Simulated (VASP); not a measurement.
The system is CsCaF3.

```
Cs Ca F
1.0
     4.52053    0.00000    0.00000
     0.00000    4.52053    0.00000
     0.00000    0.00000    4.52053
Cs Ca F
1 1 3
Direct
  0.00000 0.00000 0.00000
  0.50000 0.50000 0.50000
  0.50000 0.50000 0.00000
  0.50000 0.00000 0.50000
  0.00000 0.50000 0.50000
```

The cell comes from a database or a generator and needn't be the stable form of this composition.

* Program: VASP 6.6.1
* Task: relaxation of cell and atoms
* Functional: revPBE
* Potentials or basis: VASP PAW PBE potentials, release 64 (Cs_sv, Ca_sv, F)
* Cutoff: 600 eV
* k mesh: 6 × 6 × 6
* Occupations: fermi-dirac, width 0.05 eV
* Spin: no spin polarisation

At the start: pressure 4.5 GPa; volume 18.48 Å³/atom.

**Question.** Where does the relaxation end?

**Answer.** Over 3 steps the energy falls by 23.0 meV/atom and the volume is 20.28 Å³/atom (+9.8 %); space group Pm-3m (No. 221, to 0.05 Å).

The path:
```
step  energy change (eV)  largest force (eV/Å)  pressure (GPa)  volume (Å³)
   1              0.0000                0.0000            4.50        92.38
   2             -0.1109                0.0000            0.74        99.49
   3             -0.1150                0.0000           -0.03       101.41
```

Final structure:
```
Cs Ca F
1.0
     4.66328    0.00000    0.00000
     0.00000    4.66328    0.00000
     0.00000    0.00000    4.66328
Cs Ca F
1 1 3
Direct
  0.00000 0.00000 0.00000
  0.50000 0.50000 0.50000
  0.50000 0.50000 0.00000
  0.50000 0.00000 0.50000
  0.00000 0.50000 0.50000
```

Caveat: the PAW data sets were made with another functional, which shifts forces and pressure a little.

Timing: the revPBE cell relaxation behind this (5 atoms in its input) needed 44 s on one MPI rank of Intel Xeon 6975P-C (Granite Rapids). Launch command: `mpirun -np 1 vasp_std > vasp.out`. The host was shared with other jobs.
